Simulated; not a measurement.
# Rh: the effect of functional

The system is Rh.

```
Rh
1.0
     2.69407    0.00000    0.00000
    -1.34703    2.33313    0.00000
     0.00000    0.00000    4.36864
Rh
2
Cartesian
  0.0000 1.5554 1.0922
  1.3470 0.7777 3.2765
```

This isn't the form of Rh at room conditions, which is fcc.

The cell isn't the ideal one: volume scaled by 0.96.

Alike in all runs:

| Quantity | Value |
| --- | --- |
| Program | unnamed code |
| Task | single point |
| Potentials or basis | all-electron LAPW, scalar-relativistic |
| Basis error allowed | 0.001 eV/atom |
| k mesh | 11 × 11 × 6 |
| Occupations | fermi-dirac, width 0.05 eV |
| Spin | no spin polarisation |

```csv
functional,cutoff,pressure (GPa)
LDA,278 eV (chosen from the basis error),-9.7
PBEsol,278 eV (chosen from the basis error),-3.6
r2SCAN,279 eV (chosen from the basis error),?
```

What does the run with functional r2SCAN give?

Pressure 0.8 GPa.

Runs at the PBE level aren't shown here.

Wall time of the runs with 2 atoms in the input: PBEsol single point, 23 s; r2SCAN single point, 25 s; LDA single point, 26 s. They ran on one thread of Intel Xeon at 2.7 GHz. Each time covers all that its run computed. The hosts were shared, so the times are rough. The program was a development build.
